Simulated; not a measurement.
Starting structure of a cell relaxation (symmetry kept):

```
In Sb As
1.0
     2.26795    1.30940    7.41307
    -2.26795    1.30940    7.41307
     0.00000   -2.61880    7.41307
In Sb As
2 1 1
Cartesian
  0.0000 0.0000 22.1312
  0.0000 0.0000 11.2219
  0.0000 0.0000 8.3512
  0.0000 0.0000 19.4535
```

Method: DFT PBEsol, scalar-relativistic, plane waves, PAW.

Cutoff 420 eV; k points 12×12×12 on the computed 4-atom cell (Γ-centred); Gaussian smearing, width 0.10 eV; no spin polarisation.

**Question.** What does it relax to?

**Answer.** The volume drops by 1.65 Å³/atom to 31.37 Å³/atom, and the energy falls by 11.8 meV/atom. Final structure:
```yaml
crystal:
  lattice:
    - [2.22887, 1.28684, 7.29069]
    - [-2.22887, 1.28684, 7.29069]
    - [0.00000, -2.57367, 7.29069]
  atoms:
    - { symbol: In, position: [0.99505, 0.99505, 0.99505] }
    - { symbol: In, position: [0.50469, 0.50469, 0.50469] }
    - { symbol: Sb, position: [0.37569, 0.37569, 0.37569] }
    - { symbol: As, position: [0.87457, 0.87457, 0.87457] }
```

Course of the relaxation (steps run on the plane waves of an earlier cell, and the basis is chosen afresh near the end, so energy and pressure can step there; trial steps that raised the energy were taken back; energies are free energies):

```json
{"step": "1", "E − E_final (meV/atom)": "11.8", "largest force component (eV/Å)": "0.030", "P (GPa)": "-2.18", "V (Å³/atom)": "33.02"}
{"step": "2", "E − E_final (meV/atom)": "4.2", "largest force component (eV/Å)": "0.131", "P (GPa)": "1.56", "V (Å³/atom)": "30.45"}
{"step": "3", "E − E_final (meV/atom)": "-0.2", "largest force component (eV/Å)": "0.033", "P (GPa)": "-0.14", "V (Å³/atom)": "31.46"}
{"step": "4", "E − E_final (meV/atom)": "-0.3", "largest force component (eV/Å)": "0.011", "P (GPa)": "-0.02", "V (Å³/atom)": "31.38"}
{"step": "5", "E − E_final (meV/atom)": "-0.3", "largest force component (eV/Å)": "0.001", "P (GPa)": "0.00", "V (Å³/atom)": "31.37"}
{"step": "6", "E − E_final (meV/atom)": "0.0", "largest force component (eV/Å)": "0.001", "P (GPa)": "0.00", "V (Å³/atom)": "31.37"}
```

Cost: 1 run of about 9.8 core-minutes, on Arm Neoverse V1 (shared hosts).